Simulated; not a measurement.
## Gd on a Ca site in CaMoO4, calculated

All numbers are calculated (PBEsol, collinear spin, no spin-orbit coupling; PAW set soft_2, 420 eV, k-mesh 2×2×2 shifted by half a step), not measured.

The relaxed host crystal (Kohn–Sham gap 3.38 eV over the whole zone):

```
Ca Mo O
1.0
    -2.60267    2.60267    5.65246
     2.60267   -2.60267    5.65246
     2.60267    2.60267   -5.65246
Ca Mo O
2 2 8
Cartesian
  0.0000 0.0000 5.6525
  2.6027 0.0000 2.8262
  0.0000 0.0000 0.0000
  0.0000 2.6027 2.8262
  1.8123 -1.3376 4.6848
  1.2650 3.3930 1.8586
  1.3376 -0.7903 7.5110
  0.7903 3.9403 -0.9677
  1.8123 1.2650 -1.8586
  1.2650 0.7903 0.9677
  0.7903 1.3376 3.7939
  1.3376 1.8123 6.6201
```

Supercell of 24 atoms, rows of the matrix [[1,1,1],[0,0,1],[1,-1,0]] times the cell vectors; Gd on a Ca site at (0.500, 0.500, 0.000) in fractions of the cell above. Atoms are relaxed at the host's cell, from a start shaken by 0.03 Å near the defect; charged cells sit in a uniform background. The cell loses 1 of its 4 Ca, so this is a heavily doped crystal.

The defect was relaxed in the charges +1, 0. Distances from the Gd atom (Å), by shell of the perfect crystal:

| shell | perfect crystal | state A | state B |
| --- | --- | --- | --- |
| 8 O | 2.44 (2.42 to 2.45) | 2.39 (2.36 to 2.42) | 2.40 |

| state | moment of the cell (μB) | moment on Gd (μB) | 4f electrons on Gd | gap of the cell on the mesh (eV) | carriers |
| --- | --- | --- | --- | --- | --- |
| A | 7.00 | 6.79 | 7.1 | 0.00 | in a band of the host or near its edge |
| B | 7.00 | 6.84 | 7.1 | 3.47 | none in the bands |

On this mesh the host's own supercell has a gap of 3.60 eV.

Problem. Which state has which charge?

Solution. A has charge 0; B has charge +1.

Problem. What do these numbers say about the valence and the carriers?

Solution. The moment on Gd matches Gd3+ (4f7) at charge +1. At charge 0 the moment on Gd stays as at +1, so the added electron isn't in its 4f shell. At charge 0 a carrier lies in a band of the host or at its edge (levels aligned by the semicore states), so it isn't shown to be bound to the defect (semilocal functionals spread carriers too far and can miss a bound one), and no level is taken from that state.

No formation energy is given, since the neutral cell holds a carrier in a band.

Relaxed cell at charge +1:

```
CaMoO4 Gd_Ca charge 1
1.0
     2.6027    2.6027    5.6525
     2.6027    2.6027   -5.6525
    -5.2053    5.2053    0.0000
Gd Ca Mo O
1 3 4 16
Direct
  0.5023 0.5014 0.0000
  0.0011 0.0026 0.5000
  0.5018 0.0025 0.7478
  0.0012 0.5019 0.2522
  0.0019 0.0018 0.0000
  0.5011 0.5026 0.5000
  0.5001 0.0006 0.2475
  0.0031 0.5036 0.7525
  0.4657 0.6315 0.7033
  0.9587 0.1321 0.1949
  0.6140 0.2851 0.1989
  0.1114 0.7858 0.7084
  0.7186 0.3898 0.8010
  0.2179 0.8924 0.2915
  0.3721 0.5380 0.2967
  0.8716 0.0450 0.8052
  0.1394 0.4665 0.9497
  0.6284 0.9577 0.4446
  0.2877 0.1224 0.9537
  0.7825 0.6108 0.4561
  0.5372 0.8643 0.0504
  0.0460 0.3752 0.5555
  0.8814 0.7159 0.0462
  0.3930 0.2211 0.5438
```

Caveats: Gd without a U keeps its half-filled shell, but its 4f levels lie too near the Fermi level; open f or d shells may hold a state above the lowest; semilocal functionals make gaps too small, which shifts levels too; small supercell, so energies and levels can be off by tenths of an eV; one random start near the defect, so other minima are possible.

Timing: 6 of the runs behind this needed 1.5 s to 4 min of wall time each (median 27 s), on 8 threads of Intel Xeon Platinum 8259CL (Skylake/Cascade Lake). Among them: PBEsol single point (24 atoms), 1.5 s; PBEsol cell relaxation (12 atoms), 27 s; PBEsol relaxation (2 runs, 24 atoms), 27 to 50 s each; PBEsol phonon run, 4 min. Launch command: `dft run input.yaml --threads 8 --pin off --max-ram 14336MiB --backend cpu --events-out ev --progress --plain --runs-dir out`. Each time covers all that its run computed. The machines were shared, so the times are rough. The program was a development build.
